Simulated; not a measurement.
**NaF (Villiaumite): the effect of functional**

The system is NaF (Villiaumite).

```
Na F
1.0
     0.00000    2.27264    2.27264
     2.27264    0.00000    2.27264
     2.27264    2.27264    0.00000
Na F
1 1
Direct
  0.00000 0.00000 0.00000
  0.50000 0.50000 0.50000
```

The cell isn't the ideal one: volume scaled by 0.94.

Alike in all runs:

```yaml
Program: an electronic-structure code
Task: single point
Potentials_or_basis: all-electron LAPW, scalar-relativistic
Cutoff: 273 eV (chosen from the basis error)
Basis_error_allowed: 0.001 eV/atom
k_mesh: 10 × 10 × 10
Occupations: fermi-dirac, width 0.05 eV
Spin: no spin polarisation
```

```csv
functional,gap on the mesh (eV),pressure (GPa)
LDA,6.28,-1.6
PBEsol,?,?
r2SCAN,7.47,1.9
```

Task: What does the run with functional PBEsol give?

Result: gap on the mesh 6.48 eV; pressure 3.0 GPa.

A k mesh can miss the band edges.

Runs at the PBE level aren't shown here.

Wall times with 2 atoms in the input: PBEsol single point, 4.4 s; LDA single point, 5.1 s; r2SCAN single point, 5.9 s. They ran on one thread of Intel Xeon Platinum 8259CL (Skylake/Cascade Lake). This isn't a like-for-like benchmark. The hosts were shared with other jobs. The program was a development build.
